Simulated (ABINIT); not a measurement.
TiP:

```
Ti P
1.0
     4.23391    0.00000    0.00000
    -2.11696    3.66667    0.00000
     0.00000    0.00000    4.87092
Ti P
2 2
Direct
  0.33333 0.66667 0.25000
  0.66667 0.33333 0.75000
  0.66667 0.33333 0.25000
  0.33333 0.66667 0.75000
```

The cell comes from a database or a generator and needn't be the stable form of this composition.

```yaml
Program: ABINIT 10.8.3 (patched build)
Task: relaxation of cell and atoms
Functional: PBEsol
Potentials_or_basis: PseudoDojo NC SR PBEsol v0.4.1 standard
Cutoff: 1143 eV
k_mesh: 5 × 5 × 4
Occupations: fermi-dirac, width 0.05 eV
Spin: no spin polarisation
```

At the start: pressure -3.5 GPa; volume 18.90 Å³/atom.

**Question.** Where does the relaxation end?

**Answer.** Over 4 steps the energy falls by 7.0 meV/atom and the volume is 18.28 Å³/atom (-3.3 %); space group P6_3/mmc (No. 194, to 0.05 Å).

Step by step:
| step | energy change (eV) | largest force (eV/Å) | pressure (GPa) | volume (Å³) |
| --- | --- | --- | --- | --- |
| 1 | 0.0000 | 0.0000 | -3.50 | 75.62 |
| 2 | -0.0149 | 0.0000 | -2.42 | 74.81 |
| 3 | -0.0279 | 0.0000 | 0.10 | 73.06 |
| 4 | -0.0279 | 0.0000 | 0.00 | 73.13 |

Final structure:
```xyz
4
Lattice="4.1854 0.0000 0.0000 -2.0927 3.6247 0.0000 0.0000 0.0000 4.8202" Properties=species:S:1:pos:R:3 pbc="T T T"
Ti    0.0000    2.4165    1.2051
Ti    2.0927    1.2082    3.6152
P     2.0927    1.2082    1.2051
P     0.0000    2.4165    3.6152
```

Run time: the PBEsol cell relaxation behind this (4 atoms in its input) took 11 min on one thread of Arm Neoverse V2. The command was `abinit run.abi > log 2>&1`. The host was shared with other jobs.
